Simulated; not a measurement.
WF6 on a (001) slab of WS2 (R3m (No. 160)), 3 planes, outer planes S (top) and S (bottom), 1 a cell of 34.5 Å², relaxed and still whole (its atoms last):

```
CELL_PARAMETERS angstrom
6.31441 0.00000 0.00000
-3.15720 5.46844 0.00000
0.00000 0.00000 23.75857
ATOMIC_POSITIONS crystal
S 0.66667 0.33333 0.33672
S 0.66667 0.83333 0.33672
S 0.16667 0.33333 0.33672
S 0.16667 0.83333 0.33672
W 0.33324 0.16645 0.40309
W 0.33321 0.66673 0.40309
W 0.83332 0.16665 0.40315
W 0.83352 0.66675 0.40309
S 0.66645 0.33361 0.46938
S 0.66636 0.83277 0.46936
S 0.16714 0.33352 0.46938
S 0.16664 0.83327 0.46953
W 0.82966 0.16062 0.63659
F 0.55371 0.02727 0.59111
F 0.10496 0.29348 0.68224
F 0.97383 0.44007 0.59225
F 0.68535 0.88143 0.68098
F 0.96674 0.02023 0.59158
F 0.69325 0.30118 0.68171
```

Method: DFT PBE+D3(BJ), scalar-relativistic, plane waves, PAW. Settings: cutoff 420 eV, Γ-centred mesh 3×3×1 on the computed 19-atom cell, Gaussian smearing of 0.05 eV; no spin polarisation. The cell repeats along c with a dipole correction in the vacuum.

It binds with 0.43 eV a molecule against the clean slab and the free molecule (no zero-point or thermal terms); its shortest contact is F–S 3.34 Å. Take first-order desorption with no barrier to adsorption, no reaction on the face and an assumed prefactor of 10^13 s⁻¹.

(1) How long does a molecule stay at 300 K?

(2) Where does its peak lie in a desorption experiment heated at 1 K/s?

(3) Is this physisorption or chemisorption?

Results:

(1) τ = ν⁻¹·exp(E/k_BT) with k_BT = 0.0259 eV: E/k_BT = 16.6, so τ ≈ 2×10^-6 s. At about one hit a site a second (10⁻⁶ mbar) the coverage is near τ × 1 s⁻¹, so a layer needs roughly 6×10^-1 mbar.

(2) The peak obeys E/(k_B·T_p²) = (ν/β)·exp(−E/k_BT_p). Solving gives T_p ≈ 158 K (E/k_BT_p = 31.5). An error of 0.1 eV in E moves it by about 37 K, and larger molecules have larger prefactors, which lowers it.

(3) The tightest contact, W–S 4.36 Å, is 1.63 times the sum of covalent radii, and deformation and lateral interaction add up to -0.09 eV; under 0.01 e cross the plane between them. This is physisorption.

The reference crystal is a form of WS2, which isn't its usual structure.

Wall-clock times, where recorded: PBE+D3(BJ) single point (3 runs, 7 to 19 atoms), 2.1 to 7.8 s each on 4 threads; PBE+D3(BJ) cell relaxation (3 atoms), 29 s on one thread; PBE+D3(BJ) relaxation (4 runs, 7 to 19 atoms), 14 s to 2.1 min each on 2 to 4 threads. They ran on various AMD EPYC, Arm Neoverse and Intel Xeon processors. Launch command of the longest: `dft run input.yaml --threads 4 --pin off --max-ram 10240MiB --backend cpu --events-out ev --progress --plain --runs-dir out`. This isn't a like-for-like benchmark. The hosts were shared, and the program was a development build.
